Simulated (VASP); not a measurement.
Here is a VASP 6.6.1 calculation.

The input INCAR:

```
  PREC = Accurate
  ENCUT = 520
  EDIFF = 1E-7
  ISMEAR = 0
  SIGMA = 0.02
  LREAL = False
  LASPH = True
  NELM = 100
  ALGO = Normal
  ISIF = 3
  LWAVE = False
  LCHARG = False
  IBRION = 2
  NSW = 80
  EDIFFG = -0.002
```

Contents of KPOINTS:

```
regular mesh
0
Gamma
  10 10 10
```

The input POSCAR:

```
SnS
1.0
    0.0000000000      2.9000000000      2.9000000000
    2.9000000000      0.0000000000      2.9000000000
    2.9000000000      2.9000000000      0.0000000000
Sn S
1 1
Direct
    0.5000000000      0.5000000000      0.5000000000
    0.0000000000      0.0000000000      0.0000000000
```

Potentials or basis: VASP PAW LDA potentials, release 64 (Sn_d, S).

Command:

```bash
$ cat potpaw_LDA.64/Sn_d/POTCAR potpaw_LDA.64/S/POTCAR > POTCAR
$ mpirun -np 1 vasp_std > vasp.out
```

Problem. What does it give for the relaxed cell?

Solution. a = 4.027 Å, b = 4.027 Å, c = 4.027 Å, α = 60.00°, β = 60.00°, γ = 60.00°.

Problem. Estimate the relaxed volume.

Solution. 23.09 Å³/atom.

The path:
| step | energy change (eV) | largest force (eV/Å) | pressure (GPa) | volume (Å³) |
| --- | --- | --- | --- | --- |
| 1 | 0.0000 | 0.0000 | -3.23 | 48.78 |
| 2 | -0.0245 | 0.0000 | 1.17 | 45.39 |
| 3 | -0.0273 | 0.0000 | 0.00 | 46.18 |

 Zero-point motion and thermal expansion aren't in these numbers.

Cost: the LDA cell relaxation behind this (2 atoms in its input) took 31 s on one MPI rank of Intel Xeon 6975P-C (Granite Rapids). The host was shared with other jobs.
